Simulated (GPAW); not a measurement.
Crystal: Ru.

```
CELL_PARAMETERS angstrom
2.70580 0.00000 0.00000
-1.35290 2.34329 0.00000
0.00000 0.00000 4.28190
ATOMIC_POSITIONS crystal
Ru 0.66667 0.33333 0.75000
Ru 0.33333 0.66667 0.25000
```

| Item | Value |
| --- | --- |
| Program | GPAW 26.7.0 |
| Task | relaxation of cell and atoms |
| Functional | PBEsol |
| Dispersion | D3(BJ) |
| Potentials or basis | PAW data sets generated in the run's folder for this functional |
| Cutoff | 600 eV |
| Basis | pw |
| k mesh | 11 × 11 × 6 |
| Occupations | fermi-dirac, width 0.05 eV |
| Spin | no spin polarisation |

At the start: pressure -14.0 GPa; volume 13.57 Å³/atom.

Question: How do energy, volume and symmetry change on relaxing?

Answer: Over 5 steps the energy falls by 24.9 meV/atom and the volume is 13.01 Å³/atom (-4.2 %); space group P6_3/mmc (No. 194, to 0.05 Å).

The path:
| step | energy change (eV) | largest force (eV/Å) | pressure (GPa) | volume (Å³) |
| --- | --- | --- | --- | --- |
| 1 | 0.0000 | 0.0000 | -14.01 | 27.15 |
| 2 | -0.0419 | 0.0000 | -5.98 | 26.47 |
| 3 | -0.0497 | 0.0000 | 0.38 | 25.99 |
| 4 | -0.0498 | 0.0000 | 0.00 | 26.02 |
| 5 | -0.0498 | 0.0000 | -0.05 | 26.02 |

Final structure:
```yaml
crystal:
  lattice:
    - [2.66728, 0.00000, 0.00000]
    - [-1.33364, 2.30993, 0.00000]
    - [0.00000, 0.00000, 4.22333]
  atoms:
    - { symbol: Ru, position: [0.66667, 0.33333, 0.75000] }
    - { symbol: Ru, position: [0.33333, 0.66667, 0.25000] }
```

Caveat: the real-space grid changes only in steps as the cell moves; pairwise dispersion overbinds metals, which lowers pressure and volume.

The PBEsol+D3(BJ) cell relaxation behind this (2 atoms in its input) took 2.1 min of wall time on one thread of Arm Neoverse V2. The host was shared, so the time is rough.
